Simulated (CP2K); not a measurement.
The system is NbC (Niobocarbide).

```xyz
2
Lattice="3.1601 0.0000 0.0000 1.5801 2.7368 0.0000 1.5801 0.9123 2.5802" Properties=species:S:1:pos:R:3 pbc="T T T"
Nb    0.0000    0.0000    0.0000
C     3.1601    1.8245    1.2901
```

Program: CP2K 2026.2. Alike in all runs: task band structure; no spin polarisation; cell as given; k mesh 10 × 10 × 10.

**Question.** Order these runs on this cell by their pressure, lowest first.
A. level PBEsol; potentials or basis POTENTIAL_UZH Nb GTH-PBE-q13, C GTH-PBE-q4; TZVP-MOLOPT-PBE-GTH basis; smearing fermi-dirac 0.01 eV; NGRIDS 5; points a segment of the path (NPOINTS) 6; bands added on the path 2; CUTOFF of the grids 450 Ry
B. level LDA; potentials or basis GTH_POTENTIALS Nb GTH-PADE-q13, C GTH-PADE-q4; TZVP-MOLOPT-PBE-GTH basis; smearing fermi-dirac 0.01 eV; NGRIDS 5; points a segment of the path (NPOINTS) 8; bands added on the path 6; CUTOFF of the grids 450 Ry
C. level r2SCAN; potentials or basis POTENTIAL_UZH Nb GTH-SCAN-q13, C GTH-SCAN-q4; TZVP-MOLOPT-SCAN-GTH basis; smearing fermi-dirac 0.05 eV; NGRIDS 4; points a segment of the path (NPOINTS) 8; bands added on the path 6; CUTOFF of the grids 675 Ry

**Answer.** B (-7.2 GPa), A (-0.4 GPa), C (5.2 GPa).

Caveats: the basis of atomic orbitals isn't converged, which shifts pressures, moduli and gaps; the potentials were made for another functional, which shifts forces and pressure (some runs).

Runs at the PBE level aren't shown here.

Wall-clock times with 2 atoms in the input: LDA band structure, 1.9 min; PBEsol band structure, 1.9 min; r2SCAN band structure, 3.5 min. They ran on 2 threads of Arm Neoverse N1. Launch command: `OMP_NUM_THREADS=2 cp2k.psmp -i nbc_bands.inp -o nbc_bands.out`. The times give a sense of scale, and aren't a controlled comparison. The hosts were shared, so the times are rough.
